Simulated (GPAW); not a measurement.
# AlP (F-43m) in GPAW: settings compared

Aim: see how the results for AlP move with the level of theory and the settings. Levels: PBE0, HSE06, HSE03. Tasks: single point.

Program: GPAW 26.7.0. These are calculated values, not measurements. Logs are shortened: lines on timing, memory, paths and dates and some standing lists are left out, and cuts for length are marked. The log counts tension as positive stress, the text compression.

**Experimental background.**

A printed reference work, data compilation reports, for a bulk crystal of AlP at 4.2 K: band gap 2.505 eV (indirect).

The results are compared with them further down.

### 1 The crystal as given

The structure is cubic, space group F-43m (No. 216). Conventional cell: a = 5.451 Å, b = 5.451 Å, c = 5.451 Å, α = 90.00°, β = 90.00°, γ = 90.00°. P (site symmetry -43m) has 4 Al at 2.36 Å as nearest neighbours. Al (site symmetry -43m) is surrounded by 4 P at 2.36 Å.

### 2 Single point, PBE0

The input, run.py:

```python
from ase import Atoms
from ase.dft.bandgap import bandgap
from ase.io import write
from ase.parallel import parprint
from gpaw import GPAW, PW

atoms = Atoms(['P', 'Al'],
              cell=[[0.0, 2.7255, 2.7255],
                    [2.7255, 0.0, 2.7255],
                    [2.7255, 2.7255, 0.0]],
              scaled_positions=[[0.75, 0.75, 0.75],
                                [0.0, 0.0, 0.0]],
              pbc=True)

calc = GPAW(mode=PW(450),
            xc='PBE0',
            kpts={'size': (6, 6, 6), 'gamma': True},
            occupations={'name': 'fermi-dirac', 'width': 0.05},
            nbands=9,
            convergence={'density': 1e-05, 'energy': 1e-05},
            maxiter=60,
            txt='gpaw.txt')
atoms.calc = calc
energy = atoms.get_potential_energy()
forces = atoms.get_forces()
calc.write('gs.gpw')
write('result.traj', atoms)
parprint(f'Energy: {energy:.6f} eV')
parprint('Forces (eV/A):')
parprint(forces.round(4))
parprint('Fermi level:', round(calc.get_fermi_level(), 4), 'eV')
parprint(f'Gap: {bandgap(calc)[0]:.4f} eV, direct: {bandgap(calc, direct=True)[0]:.4f} eV')
```

Potentials or basis: GPAW PAW data sets (gpaw-data 1.2.1), pw.

The run is started by

```sh
$ OMP_NUM_THREADS=1 mpirun -n 8 gpaw python run.py
```

gpaw.txt:

```text
__  _  _
 | _ |_)|_||  |
 |__||  | ||/\| - 26.7.0

Input parameters:
  mode=PW(ecut=450.00000000000006),
  convergence={'density': 1e-05, 'energy': 1e-05},
  kpts=MonkhorstPack(size=(6, 6, 6), gamma=True),
  maxiter=60,
  nbands=9,
  occupations=Occupations(name='fermi-dirac', width=0.05),
  xc=XC(name='PBE0')

Diagonalizing LCAO Hamiltonian
Converting LCAO to pw mode

                    P

       Al

Atoms  # Å, Bohr magnetons
|   | symbol |        x |        y |        z |    initial magnetic moments |
|---|--------|----------|----------|----------|-----------------------------|
| 0 |      P | 4.088250 | 4.088250 | 4.088250 | ( 0.0000,  0.0000,  0.0000) |
| 1 |     Al | 0.000000 | 0.000000 | 0.000000 | ( 0.0000,  0.0000,  0.0000) |

Unit cell  # Å
| periodic |        x |        y |        z |  lengths |    angles |
|----------|----------|----------|----------|----------|-----------|
|      yes | 0.000000 | 2.725500 | 2.725500 | 3.854439 | 60.000000 |
|      yes | 2.725500 | 0.000000 | 2.725500 | 3.854439 | 60.000000 |
|      yes | 2.725500 | 2.725500 | 0.000000 | 3.854439 | 60.000000 |

Number of symmetries: 24
Symmetry operations  # r_c * U_cc + t_c -> r_c
|    | kind |            matrix            |
|----|------|------------------------------|
|  0 |  E   |  1, 0, 0,  0, 1, 0,  0, 0, 1 |
|  1 |  σ   |  1, 0, 0,  0, 0, 1,  0, 1, 0 |
|  2 |  σ   |  1, 0,-1,  0, 1,-1,  0, 0,-1 |
|  3 |  C3  |  1, 0,-1,  0, 0,-1,  0, 1,-1 |
|  4 |  C3  |  1,-1, 0,  0,-1, 1,  0,-1, 0 |
|  5 |  σ   |  1,-1, 0,  0,-1, 0,  0,-1, 1 |
|  6 |  σ   |  0, 1, 0,  1, 0, 0,  0, 0, 1 |
|  7 |  C3  |  0, 1, 0,  0, 0, 1,  1, 0, 0 |
|  8 |  C2  |  0, 1,-1,  1, 0,-1,  0, 0,-1 |
|  9 |  S4  |  0, 1,-1,  0, 0,-1,  1, 0,-1 |
| 10 |  C3  |  0, 0, 1,  1, 0, 0,  0, 1, 0 |
| 11 |  σ   |  0, 0, 1,  0, 1, 0,  1, 0, 0 |
| 12 |  S4  |  0, 0,-1,  1, 0,-1,  0, 1,-1 |
| 13 |  C3  |  0, 0,-1,  0, 1,-1,  1, 0,-1 |
| 14 |  S4  |  0,-1, 1,  1,-1, 0,  0,-1, 0 |
| 15 |  C2  |  0,-1, 1,  0,-1, 0,  1,-1, 0 |
| 16 |  C3  |  0,-1, 0,  1,-1, 0,  0,-1, 1 |
| 17 |  S4  |  0,-1, 0,  0,-1, 1,  1,-1, 0 |
| 18 |  S4  | -1, 1, 0, -1, 0, 1, -1, 0, 0 |
| 19 |  C3  | -1, 1, 0, -1, 0, 0, -1, 0, 1 |
| 20 |  C3  | -1, 0, 1, -1, 1, 0, -1, 0, 0 |
| 21 |  S4  | -1, 0, 1, -1, 0, 0, -1, 1, 0 |
| 22 |  σ   | -1, 0, 0, -1, 1, 0, -1, 0, 1 |
| 23 |  C2  | -1, 0, 0, -1, 0, 1, -1, 1, 0 |

BZ-sampling:
  Number of BZ points: 216
  Number of IBZ points: 16

  Monkhorst-Pack size: [6, 6, 6]
  Monkhorst-Pack shift: [0.08333333333333333, 0.08333333333333333, 0.08333333333333333]

K-points  # in reciprocal-cell coordinates
|     |                                coordinates |     weight |
|-----|--------------------------------------------|------------|
|   0 | (  0.00000000,   0.00000000,   0.00000000) | 0.00462963 |
|   1 | (  0.16666667,   0.16666667,   0.00000000) | 0.02777778 |
|   2 | (  0.16666667,   0.16666667,   0.16666667) | 0.03703704 |
|   3 | (  0.33333333,   0.16666667,   0.16666667) | 0.05555556 |
|   4 | (  0.33333333,   0.33333333,  -0.33333333) | 0.05555556 |
|   5 | (  0.33333333,   0.33333333,   0.00000000) | 0.02777778 |
|   6 | (  0.33333333,   0.33333333,   0.16666667) | 0.11111111 |
|   7 | (  0.33333333,   0.33333333,   0.33333333) | 0.03703704 |
|   8 | (  0.50000000,   0.33333333,  -0.33333333) | 0.11111111 |
|   9 | (  0.50000000,   0.33333333,  -0.16666667) | 0.05555556 |
| ... |                                            |            |
|  15 | (  0.50000000,   0.50000000,   0.50000000) | 0.01851852 |

Plane wave coefficients: 899
Cutoff: 450.00000000000006 eV

Spin-components: 1 (collinear spins)
Bands:           9
Projectors:      10
Spin-degeneracy: 2
Datatype:        complex128

Parallelization:
  kpt:    8
  domain: 1
  band:   1

Density:
  Valence electrons: 8.0
  Components: 1
  Grid points: [20 20 20]
  Charge: 0.0  # |e|

Potential:
  Grid points: [20 20 20]

species:
  P:
    name:    Phosphorus
    Z:       15.0
    valence: 5
    core:    10
    charge:  0.0  # [|e|]
    compensation charges:
      type: gauss
      rc: 0.30  # [Å]
      lmax: 2
    cutoffs:
      filter: 1.69  # [Å]
      core: 1.81  # [Å]
    projectors
    | kind |    occ | energy [eV] | rcut [Å] |
    |------|--------|-------------|----------|
    |   3s |  2.000 |     -13.968 |    0.953 |
    |   3p |  3.000 |      -5.506 |    0.953 |
    |    s |        |      13.244 |    0.953 |
    |    p |        |      21.705 |    0.953 |
    |    d |        |       0.000 |    0.953 |

    Using partial waves for P as LCAO basis

  Al:
    name:    Aluminium
    Z:       13.0
    valence: 3
    core:    10
    charge:  0.0  # [|e|]
    compensation charges:
      type: gauss
      rc: 0.34  # [Å]
      lmax: 2
    cutoffs:
      filter: 1.91  # [Å]
      core: 2.36  # [Å]
    projectors
    | kind |    occ | energy [eV] | rcut [Å] |
    |------|--------|-------------|----------|
    |   3s |  2.000 |      -7.753 |    1.085 |
    |   3p |  1.000 |      -2.712 |    1.085 |
    |    s |        |      19.459 |    1.085 |
    |    p |        |      24.499 |    1.085 |
    |    d |        |       0.000 |    1.085 |

    Using partial waves for Al as LCAO basis

Reference energy: -15906.336924  # eV

eigensolver:
  PPCG
  Converge bands: occupied
  niter=2

density mixing:
  MSR1-Mixer
  Pratt-step length: 0.05
  Maximum mixing coefficient: 0.75
  Old densities: 10
  SVD Regularization: 0.005
  Good broyden scale: 1.0
  Trust region scale: 1.0
  Backstep threshold: 4.0
  History deletion threshold: 6.0
  Fourier metric: weight=20.0, sigma=0.015

occupation numbers:
  Fermi-Dirac:
    width: 0.0500  # eV

poisson solver:
  ecut: 3600.0000000000005  # eV

xc functional:
  name: HYB_GGA_XC_PBEH with 2 nearest neighbor stencil

convergence criteria:
- Maximum integral of absolute [dens]ity change: 1e-05 electrons / valence electron
- Maximum [total energy] change in last 3 cyles: 1e-05 eV / valence electron
- Maximum integral of absolute [eigenst]ate change: 4e-08 eV^2 / valence electron
maximum number of iterations: 60

IBZ(<points: 16, symmetries: 24>)
Occupied bands: 4
SCF iterations
|iter     | |      energy | eigst |  dens |
|---------|-|-------------|-------|-------|
|iter:   1| | -290.049941 | -0.10 |       |
|iter:   2| |  -11.934591 | -0.85 | -0.64 |
|iter:   3| |  -11.810148 | -1.87 | -0.74 |
|iter:   4| |  -11.688261 | -2.20 | -0.92 |
|iter:   5| |  -11.669337 | -2.38 | -1.26 |
|iter:   6| |  -11.673547 | -3.34 | -2.10 |
|iter:   7| |  -11.673482 | -4.35 | -2.39 |
|iter:   8| |  -11.673502c| -5.77 | -2.71 |
|iter:   9| |  -11.673461c| -5.79 | -2.81 |
|iter:  10| |  -11.673462c| -7.13 | -3.11 |
|iter:  11| |  -11.673452c| -6.38 | -3.16 |
|iter:  12| |  -11.673449c| -6.36 | -3.43 |
|iter:  13| |  -11.673450c| -7.46c| -4.86 |
|iter:  14| |  -11.673450c| -9.16c| -4.35 |
|iter:  15| |  -11.673450c| -8.70c| -4.59 |
|iter:  16| |  -11.673450c| -9.95c| -5.55c|

Converged in 16 steps
Energy contributions relative to reference atoms: (reference = -15906.336924)

Energy contributions:
  Kinetic:          11.076609
  Coulomb:          -9.269125
  Zero:             -0.061630
  External:          0.000000
  Xc:              265.370270
  Entropy:          -0.000000
  Spinorbit:         0.000000
  Hybrid_Xc_Cc:      -260.007977
  Hybrid_Xc_Vc:        -3.641893
  Hybrid_Xc_Vv:       -15.139705
  ----------------------------
  Free energy:     -11.673450
  Extrapolated:    -11.673450

dipole moment: (-6.403987, -6.403987, -6.403987)  # |e|*Ang

Fermi level: 4.411
Eigenvalues  # (at kpt = [0.000, 0.000, 0.000])
| band index |      eig [eV] | occ [0-2] |
|------------|---------------|-----------|
|          0 |        -9.413 |     2.000 |
|          1 |         3.462 |     2.000 |
|          2 |         3.462 |     2.000 |
|          3 |         3.462 |     2.000 |
|          4 |         8.408 |     0.000 |
|          5 |         9.677 |     0.000 |
|          6 |         9.677 |     0.000 |
|          7 |         9.677 |     0.000 |
|          8 |        14.182 |     0.000 |

Gap: 2.935 eV
Transition (v -> c):
  (s=0, k=0, n=3, [0.00, 0.00, 0.00]) -> (s=0, k=12, n=4, [0.50, 0.50, 0.00])
Direct/indirect transitions are different
Direct gap: 4.946 eV
Transition at: (s=0, k=0, n=3, [0.00, 0.00, 0.00])

Forces  # eV/Ang
|       x |       y |       z |
|---------|---------|---------|
| 0.00000 | 0.00000 | 0.00000 |  # P    0
| 0.00000 | 0.00000 | 0.00000 |  # Al   1

# Writing to gs.gpw (mode='')
```

Run time: 4.1 min. Hardware: 8 MPI ranks of Intel Xeon 6975P-C (Granite Rapids), shared host; peak memory 0.19 GiB.

Results:

- Free energy: -11.6734 eV
- Band gap on the k mesh: 2.93 eV, indirect (least direct gap 4.95 eV)

Levels at points of the mesh, in eV from the valence-band top:
| k point | band 1 | band 2 | band 3 | band 4 | band 5 |
| --- | --- | --- | --- | --- | --- |
| (0.00, 0.00, 0.00) | -12.88 | 0.00 | 0.00 | 0.00 | 4.95 |
| (0.50, 0.50, 0.00) | -10.25 | -5.94 | -2.36 | -2.36 | 2.93 |
| (0.50, 0.50, 0.50) | -11.00 | -6.20 | -0.86 | -0.86 | 4.37 |

Caveat: the PAW data sets were made with another functional, which shifts forces and pressure a little.

### 3 Single point, HSE06

The input, run.py:

```python
from ase.dft.bandgap import bandgap
from ase.io import write
from ase.spacegroup import crystal
from ase.parallel import parprint
from gpaw import GPAW, PW

# P 4c
# Al 4a
atoms = crystal(['P', 'Al'],
                basis=[[0.25, 0.25, 0.25],
                       [0.0, 0.0, 0.0]],
                spacegroup=216, setting=1,  # F-43m
                cellpar=[5.451, 5.451, 5.451, 90.0, 90.0, 90.0],
                primitive_cell=True)

calc = GPAW(mode=PW(450),
            xc='HSE06',
            kpts={'size': (5, 5, 5), 'gamma': True},
            occupations={'name': 'fermi-dirac', 'width': 0.05},
            nbands=9,
            convergence={'density': 1e-05, 'energy': 1e-05},
            maxiter=60,
            txt='gpaw.txt')
atoms.calc = calc
energy = atoms.get_potential_energy()
forces = atoms.get_forces()
calc.write('gs.gpw')
write('result.traj', atoms)
parprint(f'Energy: {energy:.6f} eV')
parprint('Forces (eV/A):')
parprint(forces.round(4))
parprint('Fermi level:', round(calc.get_fermi_level(), 4), 'eV')
parprint(f'Gap: {bandgap(calc)[0]:.4f} eV, direct: {bandgap(calc, direct=True)[0]:.4f} eV')
```

Potentials or basis: GPAW PAW data sets (gpaw-data 1.2.1), pw.

The run is started by

```sh
$ OMP_NUM_THREADS=1 mpirun -n 4 gpaw python run.py
```

Wall time 3 min (4 MPI ranks of Arm Neoverse V2, shared host); peak memory 0.19 GiB.

Results (log left out):

```yaml
Free_energy: -20.9188 eV
Band_gap_on_the_k_mesh: 2.57 eV, indirect (least direct gap 4.28 eV)
```

Levels at points of the mesh, in eV from the valence-band top:
```csv
k point,band 1,band 2,band 3,band 4,band 5
"(0.00, 0.00, 0.00)",-12.78,0.00,0.00,0.00,4.28
```

Caveat: the k mesh is coarse; the PAW data sets were made with another functional, which shifts forces and pressure a little; an odd mesh through Γ misses points on the zone boundary, where band edges often lie.

### 4 Single point, PBE0

The input, run.py:

```python
from ase import Atoms
from ase.dft.bandgap import bandgap
from ase.io import write
from ase.parallel import parprint
from gpaw import GPAW, PW

atoms = Atoms(['P', 'Al'],
              cell=[[0.0, 2.7255, 2.7255],
                    [2.7255, 0.0, 2.7255],
                    [2.7255, 2.7255, 0.0]],
              scaled_positions=[[0.75, 0.75, 0.75],
                                [0.0, 0.0, 0.0]],
              pbc=True)

calc = GPAW(mode=PW(450),
            xc='PBE0',
            kpts={'size': (5, 5, 5), 'gamma': True},
            occupations={'name': 'fermi-dirac', 'width': 0.05},
            nbands=9,
            convergence={'density': 1e-05, 'energy': 1e-05},
            maxiter=60,
            txt='gpaw.txt')
atoms.calc = calc
energy = atoms.get_potential_energy()
forces = atoms.get_forces()
calc.write('gs.gpw')
write('result.traj', atoms)
parprint(f'Energy: {energy:.6f} eV')
parprint('Forces (eV/A):')
parprint(forces.round(4))
parprint('Fermi level:', round(calc.get_fermi_level(), 4), 'eV')
parprint(f'Gap: {bandgap(calc)[0]:.4f} eV, direct: {bandgap(calc, direct=True)[0]:.4f} eV')
```

The run is started by

```sh
$ OMP_NUM_THREADS=1 mpirun -n 4 gpaw python run.py
```

Run time: 4.1 min. Hardware: 4 MPI ranks of Arm Neoverse V2, shared host; peak memory 0.19 GiB.

It converged, with:

```
Free energy            : -11.6576 eV
Band gap on the k mesh : 3.21 eV, indirect (least direct gap 4.96 eV)
```

Levels at points of the mesh, in eV from the valence-band top:
```
           k point  band 1  band 2  band 3  band 4  band 5
(0.00, 0.00, 0.00)  -12.87    0.00    0.00    0.00    4.96
```

Caveat: the k mesh is coarse; the PAW data sets were made with another functional, which shifts forces and pressure a little; an odd mesh through Γ misses points on the zone boundary, where band edges often lie.

### 5 Single point, HSE03

The input, run.py:

```python
from ase import Atoms
from ase.dft.bandgap import bandgap
from ase.io import write
from gpaw import GPAW, PW

atoms = Atoms(['P', 'Al'],
              cell=[[0.0, 2.7255, 2.7255],
                    [2.7255, 0.0, 2.7255],
                    [2.7255, 2.7255, 0.0]],
              scaled_positions=[[0.75, 0.75, 0.75],
                                [0.0, 0.0, 0.0]],
              pbc=True)

calc = GPAW(mode=PW(450),
            xc='HSE03',
            kpts={'size': (4, 4, 4), 'gamma': True},
            occupations={'name': 'fermi-dirac', 'width': 0.05},
            nbands=9,
            convergence={'density': 1e-05, 'energy': 1e-05},
            maxiter=60,
            txt='gpaw.txt')
atoms.calc = calc
energy = atoms.get_potential_energy()
forces = atoms.get_forces()
calc.write('gs.gpw')
write('result.traj', atoms)
print(f'Energy: {energy:.6f} eV')
print('Forces (eV/A):')
print(forces.round(4))
print('Fermi level:', round(calc.get_fermi_level(), 4), 'eV')
print(f'Gap: {bandgap(calc)[0]:.4f} eV, direct: {bandgap(calc, direct=True)[0]:.4f} eV')
```

The run is started by

```sh
$ OMP_NUM_THREADS=1 python run.py
```

Wall time 5.5 min (1 thread of Arm Neoverse V2, shared host); peak memory 0.19 GiB.

Results (log left out):

```
Free energy            : -28.9289 eV
Band gap on the k mesh : 2.38 eV, indirect (least direct gap 4.35 eV)
```

Levels at points of the mesh, in eV from the valence-band top:
```
           k point  band 1  band 2  band 3  band 4  band 5
(0.00, 0.00, 0.00)  -12.77    0.00    0.00    0.00    4.35
(0.50, 0.50, 0.00)  -10.16   -5.84   -2.31   -2.31    2.38
(0.50, 0.50, 0.50)  -10.90   -6.08   -0.84   -0.84    3.75
```

Caveat: the k mesh is coarse (spacing up to 0.50 Å⁻¹), so the values aren't converged, least of all with exact exchange; exact exchange converges slowly with the k mesh, and this mesh is small; the PAW data sets were made with another functional, which shifts forces and pressure a little.

### 6 The runs side by side

| level | k mesh | ranks | mesh quality | gap on the mesh (eV) |
| --- | --- | --- | --- | --- |
| PBE0 | 6 × 6 × 6 | 8 | not flagged | 2.93 |
| HSE06 | 5 × 5 × 5 | 4 | coarse | 2.57 |
| PBE0 | 5 × 5 × 5 | 4 | coarse | 3.21 |
| HSE03 | 4 × 4 × 4 | - | coarse | 2.38 |

Alike in all rows: task single point; potentials or basis GPAW PAW data sets (gpaw-data 1.2.1), pw; no spin polarisation; cell as given; cutoff (eV) 450; smearing fermi-dirac 0.05 eV.

Caveats: some runs use coarse meshes; the PAW data sets were made with another functional, which shifts forces and pressure a little; an odd mesh through Γ misses points on the zone boundary, where band edges often lie (some runs); exact exchange converges slowly with the k mesh, and this mesh is small (some runs).

Absolute energies hang on the potentials; compare differences alone.

### 7 Against experiment

Step 2. Against the measured gap of AlP, 2.505 eV (indirect; 4.2 K; a printed reference work, data compilation), the calculated 2.93 eV is off by +0.43 eV. The value is that of PBE0 on a finite k mesh, which can miss the band edges, without temperature or zero-point motion.

Step 3. The gap isn't set beside the deposited one, since this odd mesh misses points on the zone boundary.

Step 4. The gap isn't set beside the deposited one, since this odd mesh misses points on the zone boundary.
